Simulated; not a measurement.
# RbCl: pressure against volume

The task here is to estimate one member of a computed series from the others.

Method: DFT r²SCAN, scalar-relativistic.

1 further run of the same task is left out (it didn't finish).

## Starting point

Symmetry: Pm-3m, No. 221, cubic system. The conventional cell has a = 3.936 Å, b = 3.936 Å, c = 3.936 Å, α = 90.00°, β = 90.00°, γ = 90.00°. Rb (site symmetry m-3m) has 8 Cl at 3.41 Å as nearest neighbours. Around Cl (site symmetry m-3m) lie 8 Rb at 3.41 Å.

Coordinates:

```
CELL_PARAMETERS angstrom
3.93597 0.00000 0.00000
0.00000 3.93597 0.00000
0.00000 0.00000 3.93597
ATOMIC_POSITIONS crystal
Rb 0.00000 0.00000 0.00000
Cl 0.50000 0.50000 0.50000
```

Structure from a Materials Project entry, not relaxed further.

Atoms are numbered in the order of the input: Rb1, Cl2.

The first run:

input.yaml reads:

```yaml
crystal:
  lattice:
    - [3.8563055357, 0.0, 0.0]
    - [0.0, 3.8563055357, 0.0]
    - [0.0, 0.0, 3.8563055357]
  atoms:
    - { symbol: Rb, position: [0.0, 0.0, 0.0] }
    - { symbol: Cl, position: [0.5, 0.5, 0.5] }
kpoints:
  mp_grid: { grid: [6, 6, 6] }
scf:
  occupations: { method: fermi_dirac, width: 0.03 }
hamiltonian:
  xc: r2scan
  pseudopotentials: { kind: all_electron, lapw: { basis_error: 0.001 } }
output:
  forces: true
  stress: true
  eigenvalues: true
```

On the command line:

```bash
dft run input.yaml --threads 1 --pin off --max-ram 2048MiB --backend cpu --events-out ev --progress --plain --runs-dir out
```

Steps of the session up to this table: Volume × 0.9405, LAPW; Volume × 0.9405, PAW; Volume × 0.9405, crystal datasets; Volume × 0.97, LAPW; Volume × 0.97, PAW; Volume × 1.03, LAPW; Volume × 1.03, PAW; Volume × 1.06, LAPW; Volume × 1.06, PAW; Volume × 1.06, crystal datasets.

One table of the session follows, with a row left open; its other results are not shown here.

It belongs to the step «The equation of state». 

| method | volume (Å³/atom) | gap on the k mesh (eV) |
| --- | --- | --- |
| LAPW | 28.674 | 6.06 |
| LAPW | 29.573 | 5.90 |
| LAPW | 30.488 | 5.75 |
| LAPW | 31.402 | 5.61 |
| LAPW | 32.317 | 5.47 |
| PAW | 28.674 | 6.07 |
| PAW | 29.573 | 5.90 |
| PAW | 30.488 | 5.75 |
| PAW | 31.402 | 5.61 |
| PAW | 32.317 | ? |
| crystal datasets | 28.674 | 6.06 |
| crystal datasets | 30.488 | 5.75 |
| crystal datasets | 32.317 | 5.47 |

**Question.** Estimate the row for PAW, 32.317.

The run gave: gap on the k mesh (eV): 5.48. In the column «gap on the k mesh (eV)» it lies between crystal datasets, 32.317 (5.47) and LAPW, 31.402 (5.61).

Limits of these values: Warnings in the runs' records: gradients without spin orbit, crystal datasets made.

Timing: 13 timed runs behind this (inputs of 2 atoms) took 3.9 to 13 s of wall time each (median 5 s), on one thread of Arm Neoverse V2. The hosts were shared, so the times are rough. The program was a development build.
